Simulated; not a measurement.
Input, command and steps of a relaxation.

```yaml
crystal:
  lattice:
    - [-3.2385, 3.2385, 2.6205]
    - [3.2385, -3.2385, 2.6205]
    - [3.2385, 3.2385, -2.6205]
  atoms:
    - { symbol: Zr, position: [0.1629, 0.6629, 0.8258] }
    - { symbol: Zr, position: [0.6629, 0.8371, 0.5] }
    - { symbol: Zr, position: [0.8371, 0.3371, 0.1742] }
    - { symbol: Zr, position: [0.3371, 0.1629, 0.5] }
    - { symbol: Ni, position: [0.75, 0.75, 0.0] }
    - { symbol: Ni, position: [0.25, 0.25, 0.0] }
basis:
  ecutwfc: 420
kpoints:
  mp_grid: { grid: [10, 10, 10] }
hamiltonian:
  xc: pbesol
scf:
  occupations: { method: gaussian, width: 0.1 }
output:
  forces: true
  stress: true
  eigenvalues: true
relax:
  adjacent_minimum: "off"
  f_tol: 0.01
  max_steps: 40
```

```bash
dft run input.yaml --threads 1 --pin off --max-ram 2560MiB --backend cpu --events-out ev --progress --plain --runs-dir out
```

Theory: DFT PBEsol, scalar-relativistic, plane waves, PAW.

Of 3 frames 3 are shown, positions in Å and forces in eV/Å; the SCF threshold varies from step to step. The mark taken_back stands on steps that the optimiser undid.

```xyz
6
Lattice="-3.2385 3.2385 2.6205 3.2385 -3.2385 2.6205 3.2385 3.2385 -2.6205" Properties=species:S:1:pos:R:3:forces:R:3 pbc="T T T" step=1 free_energy_over_end_meV_per_atom=0.34
Zr    4.2936    1.0551    0.0000    0.0709    0.0709    0.0000
Zr    2.1834    1.0551    2.6205   -0.0709    0.0709    0.0000
Zr   -1.0551    2.1834    2.6205   -0.0709   -0.0709    0.0000
Zr    1.0551    2.1834    0.0000    0.0709   -0.0709    0.0000
Ni    0.0000    0.0000    3.9308    0.0000    0.0000    0.0000
Ni    0.0000    0.0000    1.3102    0.0000    0.0000    0.0000
6
Lattice="-3.2385 3.2385 2.6205 3.2385 -3.2385 2.6205 3.2385 3.2385 -2.6205" Properties=species:S:1:pos:R:3:forces:R:3 pbc="T T T" step=2 free_energy_over_end_meV_per_atom=2.93 taken_back
Zr    4.3227    1.0842    0.0000   -0.1993   -0.1993    0.0000
Zr    2.1543    1.0842    2.6205    0.1993   -0.1993    0.0000
Zr   -1.0842    2.1543    2.6205    0.1993    0.1993    0.0000
Zr    1.0842    2.1543    0.0000   -0.1993    0.1993    0.0000
Ni    0.0000    0.0000    3.9308    0.0000    0.0000    0.0000
Ni    0.0000    0.0000    1.3102    0.0000    0.0000    0.0000
6
Lattice="-3.2385 3.2385 2.6205 3.2385 -3.2385 2.6205 3.2385 3.2385 -2.6205" Properties=species:S:1:pos:R:3:forces:R:3 pbc="T T T" step=3 free_energy_over_end_meV_per_atom=0.00
Zr    4.3007    1.0622    0.0000    0.0018    0.0018    0.0000
Zr    2.1763    1.0622    2.6205   -0.0018    0.0018    0.0000
Zr   -1.0622    2.1763    2.6205   -0.0018   -0.0018    0.0000
Zr    1.0622    2.1763    0.0000    0.0018   -0.0018    0.0000
Ni    0.0000    0.0000    3.9308    0.0000    0.0000    0.0000
Ni    0.0000    0.0000    1.3102    0.0000    0.0000    0.0000
```

It took 77 s on 1 thread of Arm Neoverse V2 (shared host), peak memory 0.66 GiB.

Spin polarisation was left out, and a magnetic state may lie lower.